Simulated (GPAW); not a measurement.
# YBC (P6_3/mmc) in GPAW: reference runs

How does YBC come out in PBE? The cell is run as given.

Program: GPAW 26.7.0. These are calculated values, not measurements. Logs are shortened: lines on timing, memory, paths and dates and some standing lists are left out, and cuts for length are marked. The log counts tension as positive stress, the text compression.

## Step 1: The structure

The structure is hexagonal, space group P6_3/mmc (No. 194). Conventional cell: a = 3.025 Å, b = 3.025 Å, c = 8.102 Å, α = 90.00°, β = 90.00°, γ = 120.00°. Around Y (site symmetry -3m) lie 6 C at 2.67 Å and 6 B at 2.67 Å and 6 Y at 3.03 Å. C (site symmetry -6m2) is surrounded by 3 B at 1.75 Å. B (site symmetry -6m2) has 3 C at 1.75 Å as nearest neighbours.

The cell comes from a database or a generator and needn't be the stable form of this composition.

## Step 2: Single point, PBE

run.py reads:

```python
from ase import Atoms
from ase.dft.bandgap import bandgap
from ase.io import write
from ase.units import GPa
from gpaw import GPAW, PW

atoms = Atoms(['Y', 'Y', 'C', 'C', 'B', 'B'],
              cell=[[3.0254662536, 0.0, 0.0],
                    [-1.5127331268, 2.6201306339, 0.0],
                    [0.0, 0.0, 8.101519]],
              scaled_positions=[[0.0, 0.0, 0.5],
                                [0.0, 0.0, 0.0],
                                [0.3333333333, 0.6666666667, 0.25],
                                [0.6666666667, 0.3333333333, 0.75],
                                [0.3333333333, 0.6666666667, 0.75],
                                [0.6666666667, 0.3333333333, 0.25]],
              pbc=True)

calc = GPAW(mode=PW(800),
            xc='PBE',
            kpts={'size': (10, 10, 4), 'gamma': True},
            occupations={'name': 'fermi-dirac', 'width': 0.05},
            nbands=36,
            convergence={'density': 1e-05, 'energy': 1e-05},
            maxiter=150,
            txt='gpaw.txt')
atoms.calc = calc
energy = atoms.get_potential_energy()
forces = atoms.get_forces()
stress = atoms.get_stress()
calc.write('gs.gpw')
write('result.traj', atoms)
print(f'Energy: {energy:.6f} eV')
print('Forces (eV/A):')
print(forces.round(4))
print('Stress (GPa):', (stress / GPa).round(3))
print('Fermi level:', round(calc.get_fermi_level(), 4), 'eV')
print(f'Gap: {bandgap(calc)[0]:.4f} eV, direct: {bandgap(calc, direct=True)[0]:.4f} eV')
```

Potentials or basis: GPAW PAW data sets (gpaw-data 1.2.1), pw.

Started as:

```
$ OMP_NUM_THREADS=1 python run.py
```

gpaw.txt:

```text
__  _  _
 | _ |_)|_||  |
 |__||  | ||/\| - 26.7.0

Input parameters:
  mode=PW(ecut=800.0),
  convergence={'density': 1e-05, 'energy': 1e-05},
  kpts=MonkhorstPack(size=(10, 10, 4), gamma=True),
  maxiter=150,
  nbands=36,
  occupations=Occupations(name='fermi-dirac', width=0.05),
  xc=XC(name='PBE')

Diagonalizing LCAO Hamiltonian
Converting LCAO to pw mode

         B  C

       Y

         C  B

       Y

Atoms  # Å, Bohr magnetons
|   | symbol |         x |        y |        z |    initial magnetic moments |
|---|--------|-----------|----------|----------|-----------------------------|
| 0 |      Y |  0.000000 | 0.000000 | 4.050759 | ( 0.0000,  0.0000,  0.0000) |
| 1 |      Y |  0.000000 | 0.000000 | 0.000000 | ( 0.0000,  0.0000,  0.0000) |
| 2 |      C | -0.000000 | 1.746754 | 2.025380 | ( 0.0000,  0.0000,  0.0000) |
| 3 |      C |  1.512733 | 0.873377 | 6.076139 | ( 0.0000,  0.0000,  0.0000) |
| 4 |      B | -0.000000 | 1.746754 | 6.076139 | ( 0.0000,  0.0000,  0.0000) |
| 5 |      B |  1.512733 | 0.873377 | 2.025380 | ( 0.0000,  0.0000,  0.0000) |

Unit cell  # Å
| periodic |         x |        y |        z |  lengths |     angles |
|----------|-----------|----------|----------|----------|------------|
|      yes |  3.025466 | 0.000000 | 0.000000 | 3.025466 |  90.000000 |
|      yes | -1.512733 | 2.620131 | 0.000000 | 3.025466 |  90.000000 |
|      yes |  0.000000 | 0.000000 | 8.101519 | 8.101519 | 120.000000 |

Number of symmetries: 12
Symmetry operations  # r_c * U_cc + t_c -> r_c
|    | kind |            matrix            |
|----|------|------------------------------|
|  0 |  σ   |  1, 1, 0,  0,-1, 0,  0, 0, 1 |
|  1 |  S6  |  1, 1, 0, -1, 0, 0,  0, 0,-1 |
|  2 |  E   |  1, 0, 0,  0, 1, 0,  0, 0, 1 |
|  3 |  C2  |  1, 0, 0, -1,-1, 0,  0, 0,-1 |
|  4 |  C2  |  0, 1, 0,  1, 0, 0,  0, 0,-1 |
|  5 |  C3  |  0, 1, 0, -1,-1, 0,  0, 0, 1 |
|  6 |  S6  |  0,-1, 0,  1, 1, 0,  0, 0,-1 |
|  7 |  σ   |  0,-1, 0, -1, 0, 0,  0, 0, 1 |
|  8 |  σ   | -1, 0, 0,  1, 1, 0,  0, 0, 1 |
|  9 |  i   | -1, 0, 0,  0,-1, 0,  0, 0,-1 |
| 10 |  C3  | -1,-1, 0,  1, 0, 0,  0, 0, 1 |
| 11 |  C2  | -1,-1, 0,  0, 1, 0,  0, 0,-1 |

BZ-sampling:
  Number of BZ points: 400
  Number of IBZ points: 50

  Monkhorst-Pack size: [10, 10, 4]
  Monkhorst-Pack shift: [0.05, 0.05, 0.125]

K-points  # in reciprocal-cell coordinates
|     |                                coordinates |     weight |
|-----|--------------------------------------------|------------|
|   0 | (  0.00000000,   0.00000000,   0.00000000) | 0.00250000 |
|   1 | (  0.00000000,   0.00000000,   0.25000000) | 0.00500000 |
|   2 | (  0.00000000,   0.00000000,   0.50000000) | 0.00250000 |
|   3 | (  0.10000000,   0.00000000,  -0.25000000) | 0.01500000 |
|   4 | (  0.10000000,   0.00000000,   0.00000000) | 0.01500000 |
|   5 | (  0.10000000,   0.00000000,   0.25000000) | 0.01500000 |
|   6 | (  0.10000000,   0.00000000,   0.50000000) | 0.01500000 |
|   7 | (  0.20000000,  -0.10000000,   0.00000000) | 0.01500000 |
|   8 | (  0.20000000,  -0.10000000,   0.25000000) | 0.03000000 |
|   9 | (  0.20000000,  -0.10000000,   0.50000000) | 0.01500000 |
| ... |                                            |            |
|  49 | (  0.50000000,   0.50000000,   0.50000000) | 0.00750000 |

Plane wave coefficients: 3320
Cutoff: 800.0 eV

Spin-components: 1 (collinear spins)
Bands:           36
Projectors:      32
Spin-degeneracy: 2
Datatype:        complex128

Parallelization:
  kpt:    1
  domain: 1
  band:   1

Density:
  Valence electrons: 36.0
  Components: 1
  Grid points: [20 20 54]
  Charge: 0.0  # |e|

Potential:
  Grid points: [20 20 54]

species:
  Y:
    name:    Yttrium
    Z:       39.0
    valence: 11
    core:    28
    charge:  0.0  # [|e|]
    compensation charges:
      type: gauss
      rc: 0.40  # [Å]
      lmax: 2
    cutoffs:
      filter: 2.39  # [Å]
      core: 1.70  # [Å]
    projectors
    | kind |    occ | energy [eV] | rcut [Å] |
    |------|--------|-------------|----------|
    |   4s |  2.000 |     -47.973 |    1.328 |
    |   5s |  2.000 |      -4.101 |    1.328 |
    |   4p |  6.000 |     -27.921 |    1.318 |
    |   5p |  0.000 |      -1.441 |    1.318 |
    |   4d |  1.000 |      -2.517 |    1.286 |
    |    d |        |      24.695 |    1.286 |

    Using partial waves for Y as LCAO basis

  C:
    name:    Carbon
    Z:       6.0
    valence: 4
    core:    2
    charge:  0.0  # [|e|]
    compensation charges:
      type: gauss
      rc: 0.20  # [Å]
      lmax: 2
    cutoffs:
      filter: 1.14  # [Å]
      core: 1.14  # [Å]
    projectors
    | kind |    occ | energy [eV] | rcut [Å] |
    |------|--------|-------------|----------|
    |   2s |  2.000 |     -13.751 |    0.635 |
    |   2p |  2.000 |      -5.284 |    0.635 |
    |    s |        |      13.461 |    0.635 |
    |    p |        |      21.927 |    0.635 |
    |    d |        |       0.000 |    0.635 |

    Using partial waves for C as LCAO basis

  B:
    name:    Boron
    Z:       5.0
    valence: 3
    core:    2
    charge:  0.0  # [|e|]
    compensation charges:
      type: gauss
      rc: 0.20  # [Å]
      lmax: 2
    cutoffs:
      filter: 1.14  # [Å]
      core: 1.38  # [Å]
    projectors
    | kind |    occ | energy [eV] | rcut [Å] |
    |------|--------|-------------|----------|
    |   2s |  2.000 |      -9.443 |    0.635 |
    |   2p |  1.000 |      -3.606 |    0.635 |
    |    s |        |      17.768 |    0.635 |
    |    p |        |      23.605 |    0.635 |
    |    d |        |       0.000 |    0.635 |

    Using partial waves for B as LCAO basis

Reference energy: -187577.003231  # eV

eigensolver:
  PPCG
  Converge bands: occupied
  niter=2

density mixing:
  MSR1-Mixer
  Pratt-step length: 0.05
  Maximum mixing coefficient: 0.75
  Old densities: 10
  SVD Regularization: 0.005
  Good broyden scale: 1.0
  Trust region scale: 1.0
  Backstep threshold: 4.0
  History deletion threshold: 6.0
  Fourier metric: weight=20.0, sigma=0.015

occupation numbers:
  Fermi-Dirac:
    width: 0.0500  # eV

poisson solver:
  ecut: 6400.0  # eV

xc functional:
  name: PBE with 2 nearest neighbor stencil

convergence criteria:
- Maximum integral of absolute [dens]ity change: 1e-05 electrons / valence electron
- Maximum [total energy] change in last 3 cyles: 1e-05 eV / valence electron
- Maximum integral of absolute [eigenst]ate change: 4e-08 eV^2 / valence electron
maximum number of iterations: 150

SCF iterations
|iter     | |      energy | eigst |  dens |
|---------|-|-------------|-------|-------|
|iter:   1| |  -44.082218 | -0.04 |       |
|iter:   2| |  -43.846895 | -2.37 | -1.13 |
|iter:   3| |  -43.194555 | -1.73 | -1.18 |
|iter:   4| |  -43.208788 | -2.94 | -1.72 |
|iter:   5| |  -43.212690 | -3.59 | -2.09 |
|iter:   6| |  -43.213007 | -4.69 | -2.68 |
|iter:   7| |  -43.213027c| -5.87 | -3.29 |
|iter:   8| |  -43.213030c| -6.96 | -3.83 |
|iter:   9| |  -43.213030c| -7.97c| -4.68 |
|iter:  10| |  -43.213030c| -8.45c| -5.15c|

Converged in 10 steps
Energy contributions relative to reference atoms: (reference = -187577.003231)

Energy contributions:
  Kinetic:          32.235465
  Coulomb:         -25.116352
  Zero:             -0.435489
  External:          0.000000
  Xc:              -49.893612
  Entropy:          -0.006083
  Spinorbit:         0.000000
  ----------------------------
  Free energy:     -43.216071
  Extrapolated:    -43.213030

dipole moment: (-11.277359, -19.532958, -30.198229)  # |e|*Ang

Fermi level: 11.991
Eigenvalues  # (at kpt = [0.000, 0.000, 0.000])
| band index |      eig [eV] | occ [0-2] |
|------------|---------------|-----------|
|          0 |       -30.312 |     2.000 |
|        ... |               |           |
|         10 |         4.709 |     2.000 |
|         11 |         7.435 |     2.000 |
|         12 |         8.823 |     2.000 |
|         13 |         8.823 |     2.000 |
|         14 |         9.195 |     2.000 |
|         15 |         9.195 |     2.000 |
[... 8 lines left out ...]
|         24 |        15.609 |     0.000 |
|         25 |        15.662 |     0.000 |
|        ... |               |           |
|         35 |        24.166 |     0.000 |

No gap
No difference between direct/indirect transitions

Forces  # eV/Ang
|        x |        y |        z |
|----------|----------|----------|
|  0.00000 |  0.00000 |  0.00000 |  # Y    0
|  0.00000 |  0.00000 |  0.00000 |  # Y    1
|  0.00000 |  0.00000 | -0.00002 |  # C    2
| -0.00000 | -0.00000 |  0.00002 |  # C    3
| -0.00000 |  0.00000 |  0.00006 |  # B    4
|  0.00000 |  0.00000 | -0.00006 |  # B    5

Stress tensor  # eV/Ang^3
|         x |         y |        z |
|-----------|-----------|----------|
|  0.012154 | -0.000000 | 0.000000 |
| -0.000000 |  0.012154 | 0.000000 |
|  0.000000 |  0.000000 | 0.013345 |

# Writing to gs.gpw (mode='')
```

Wall time 77 s (1 thread of Arm Neoverse V2, shared host); peak memory 0.31 GiB.

Results:

```yaml
Free_energy: -43.2161 eV
Pressure: -2.0 GPa
Band_gap_on_the_k_mesh: none (metal or under the smearing width)
```
